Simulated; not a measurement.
SiO₂: symmetry broken, then relaxed

Theory: DFT r2SCAN, scalar-relativistic, plane waves, PAW. Cutoff 500 eV, Γ-centred 6×6×8 k-points, Gaussian smearing of 0.05 eV. No spin polarisation. Energies are free energies at this smearing, counted from the undisturbed cell; pressure is positive in compression.

The starting cell (relaxed at this level; this rutile-type form isn't the usual structure):

```
Si O
1.0
     4.18541    0.00000    0.00000
     0.00000    4.18541    0.00000
     0.00000    0.00000    2.66874
Si O
2 4
Cartesian
  2.0927 2.0927 1.3344
  0.0000 0.0000 0.0000
  2.9042 2.9042 0.0000
  0.8115 3.3739 1.3344
  1.2812 1.2812 0.0000
  3.3739 0.8115 1.3344
```

The atoms are displaced (Å, in the unstrained cell):

```tsv
atom	ux	uy	uz
Si1	0.029	-0.060	0.148
Si2	0.142	0.093	0.078
O3	-0.052	0.011	-0.114
O4	-0.019	-0.009	0.107
O5	-0.022	-0.108	-0.165
O6	-0.078	0.074	-0.055
```

The cell is strained by (0.0332, -0.0090, -0.0174, -0.0339, -0.0292, -0.0906) (xx, yy, zz, yz, xz, xy; engineering shear). Cell and atoms are then relaxed.

**Question.** Does the relaxation return to the undisturbed structure?

**Answer.** Yes (up to a choice of domain or origin): same space group and volume, and an energy 0.0 meV/atom from it. The disturbance itself cost 518.7 meV/atom. The final space group reads P4_2/mnm (tolerance 0.05 Å) and the volume changes by 0.00 %.

Final structure:

```
CELL_PARAMETERS angstrom
4.18514 0.00013 0.00004
0.00014 4.18554 0.00003
0.00003 0.00002 2.66885
ATOMIC_POSITIONS crystal
Si 0.50000 0.50000 0.50000
Si 0.00000 0.00000 0.00000
O 0.69393 0.69386 0.00000
O 0.19393 0.80614 0.50000
O 0.30607 0.30614 0.00000
O 0.80607 0.19386 0.50000
```

The relaxation, step by step (energy from the first step; small jumps at an unchanged geometry come where the plane waves are selected anew for the new cell):

```
step  ΔE (meV/atom) largest force component (eV/Å) pressure (GPa)
   1            0.0                           8.191           23.39
   2         -275.6                           5.729            9.59
   3         -518.4                           0.090           -0.33
   4         -518.7                           0.023           -0.28
   5         -518.8                           0.005           -0.12
   6         -518.8                           0.001           -0.03
   7         -518.7                           0.001           -0.02
```

Wall-clock times with 6 atoms in the input, where recorded: r2SCAN single point (2 runs), 8.9 to 18 s each on 1 to 2 threads; r2SCAN cell relaxation, 74 s on 2 threads. They ran on Intel Xeon at 2.5 GHz (Skylake/Cascade Lake) or virtual AMD Turin (Zen 5). Launch command of the longest: `dft run input.yaml --threads 2 --pin off --max-ram 5120MiB --backend cpu --events-out ev --progress --plain --runs-dir out`. Each time covers all that its run computed. The hosts were shared with other jobs. The program was a development build.
